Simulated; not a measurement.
GaAs: the effect of functional

The system is GaAs.

```
CELL_PARAMETERS angstrom
2.65711 0.00000 0.00000
0.00000 5.23411 0.00000
0.00000 0.00000 2.80316
ATOMIC_POSITIONS crystal
As 0.00000 0.00000 0.00061
Ga 0.00000 0.50000 0.64939
```

Measurements of this composition are mostly on another form, of space group No. 216.

The cell isn't the ideal one: volume scaled by 0.98.

Alike in all runs:

* Program: an electronic-structure code
* Task: single point
* Potentials or basis: built-in PAW
* k mesh: 10 × 5 × 9
* Occupations: fermi-dirac, width 0.05 eV
* Spin: no spin polarisation

```tsv
functional	cutoff	pressure (GPa)	largest force (eV/Å)
LDA	420 eV (not typed: the program's choice for these potentials)	-4.1	0.09
PBEsol	420 eV (not typed: the program's choice for these potentials)	-2.4	0.07
r2SCAN	500 eV (not typed: the program's choice for these potentials)	?	?
```

Problem. What does the run with functional r2SCAN give?

Solution. Pressure -1.1 GPa; largest force 0.13 eV/Å.

Caveats: the PAW data sets come from PBE, with cores solved anew for the run's functional, which leaves a small shift of forces and pressure.

Wall times with 2 atoms in the input: PBEsol single point, 2 s; LDA single point, 2.2 s; r2SCAN single point, 4.2 s. They ran on 2 threads of Intel Xeon Platinum 8488C (Sapphire Rapids). The times give a sense of scale, and aren't a controlled comparison. The hosts were shared, so the times are rough. The program was a development build.
